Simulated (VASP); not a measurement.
# Al2O3: core levels with PBEsol

Al2O3:

```xyz
10
Lattice="2.3988 1.3849 4.4627 -2.3988 1.3849 4.4627 0.0000 -2.7699 4.4627" Properties=species:S:1:pos:R:3 pbc="T T T"
Al    0.0000    0.0000    9.2806
Al    0.0000    0.0000    4.1075
Al    0.0000    0.0000    6.6941
Al    0.0000    0.0000    0.0000
O    -0.6910   -1.2973    5.4640
O    -1.4690   -0.0502    7.9241
O     0.7780   -1.2471    7.9241
O    -0.7780    1.2471    5.4640
O     1.4690    0.0502    5.4640
O     0.6910    1.2973    7.9241
```

Measurements of this composition are mostly on another form, of space group No. 167.

| Property | Result |
| --- | --- |
| Program | VASP 6.6.1 |
| Task | core levels |
| Functional | PBEsol |
| Potentials or basis | VASP PAW PBE potentials, release 64 (Al, O) |
| Cutoff | 520 eV |
| k mesh | 5 × 5 × 5 |
| Occupations | gaussian, width 0.02 eV |
| Spin | no spin polarisation |
| Further INCAR settings | ALGO = Normal; EDIFF = 1e-06 |

```json
{"Pressure": "2.9 GPa", "Largest force": "0.157 eV/Å", "Band gap on the k mesh": "5.97 eV, indirect (least direct gap 5.99 eV)"}
```

Forces in eV/Å, atoms in the order of the input:
```
Al   0.000  0.000  0.022
Al   0.000  0.000 -0.022
Al   0.000  0.000  0.000
Al   0.000  0.000  0.000
O    0.066 -0.033  0.139
O    0.005 -0.074 -0.139
O    0.062  0.041 -0.139
O   -0.062 -0.041  0.139
O   -0.005  0.074  0.139
O   -0.066  0.033 -0.139
```

Stress tensor (GPa, compression positive):
```
2.99 0.00 0.00
0.00 2.99 0.00
0.00 0.00 2.86
```

Levels at points of the mesh, in eV from the valence-band top:
```
           k point  band 21  band 22  band 23  band 24  band 25  band 26  band 27  band 28
(0.00, 0.00, 0.00)    -0.78    -0.05    -0.02    -0.02     5.97     8.87    10.81    11.57
```

Core levels (eV, on the scale of the bands):
| atom | levels |
| --- | --- |
| 1 Al | 1s -1497.8, 2s -94.9, 2p -56.4 |
| 2 Al | 1s -1497.8, 2s -94.9, 2p -56.4 |
| 3 Al | 1s -1498.2, 2s -95.1, 2p -56.6 |
| 4 Al | 1s -1498.0, 2s -95.0, 2p -56.5 |
| 5 O | 1s -498.3 |
| 6 O | 1s -498.3 |

Run time: 37 s on 1 thread of Intel(R) Xeon(R) 6975P-C (Granite Rapids), with other jobs on the host, peak memory 0.23 GiB.

Caveat: the PAW data sets were made with another functional, which shifts forces and pressure a little; an odd mesh through Γ misses points on the zone boundary, where band edges often lie.
